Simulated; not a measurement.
CdAs2 under changes of volume

One of the cells (25.444 Å³/atom); the others are scaled copies at fixed shape and fractional positions:

```
Cd As
1.0
    -4.01906    4.01906    2.36282
     4.01906   -4.01906    2.36282
     4.01906    4.01906   -2.36282
Cd As
2 4
Direct
  0.00000 0.00000 0.00000
  0.75000 0.25000 0.50000
  0.43671 0.62500 0.31171
  0.87500 0.68671 0.31171
  0.31329 0.12500 0.68829
  0.37500 0.56329 0.68829
```

The cell is a database's computed one.

| Quantity | Value |
| --- | --- |
| Program | unnamed code |
| Functional | PBEsol |
| Potentials or basis | built-in PAW |
| Cutoff | 420 eV (not typed: the program's choice for these potentials) |
| k mesh | 7 × 7 × 7 |
| Occupations | fermi-dirac, width 0.05 eV |
| Spin | no spin polarisation |

```csv
volume (Å³/atom),energy over the lowest point (meV/atom),pressure (GPa),gap on the mesh (eV),largest force (eV/Å)
23.917,7.51,2.6,0.37,0.561
24.426,1.59,1.2,0.33,0.393
24.935,0.00,-0.1,0.28,0.236
25.444,?,?,?,?
25.953,7.97,-2.3,0.19,0.046
26.462,16.73,-3.2,0.15,0.172
26.971,28.20,-4.0,0.11,0.291
```

Problem. What does the run at 25.444 Å³/atom give?

Solution. Energy over the lowest point 2.27 meV/atom; pressure -1.3 GPa; gap on the mesh 0.23 eV; largest force 0.090 eV/Å.

Worked out: A Birch-Murnaghan fit of order 3 (a polynomial in V^(-2/3)) to the other rows has its minimum at 24.88 Å³/atom with B0 = V·E''(V) = 60 GPa and B' = 4.7 at fixed shape and positions, which overstates the stiffness. It gives 2.27 meV/atom at 25.444 Å³/atom, against the run's 2.27, and -dE/dV = -1.3 GPa, against -1.3. A straight line through the other rows of the gap, of slope -2.19 eV per unit of ln V, gives 0.24 eV, against the run's 0.23.

Energies are extrapolated to zero smearing.

Caveats: odd divisions of the mesh miss points on the zone boundary, where band edges often lie, so the gap on the mesh can be too wide; the PAW data sets come from PBE, with cores solved anew for the run's functional, which leaves a small shift of forces and pressure.

A mesh can miss the band edges. Spin-orbit coupling on As, Cd is left out.

Time and hardware: 7 timed runs behind this (PBEsol single point; inputs of 6 atoms) needed 22 to 34 s of wall time each (median 23 s), on one thread of Intel Xeon at 2.3 GHz. Launch command: `dft run input.yaml --threads 1 --pin off --max-ram 3584MiB --backend cpu --events-out ev --progress --plain --runs-dir out`. The hosts were shared with other jobs. The program was a development build.
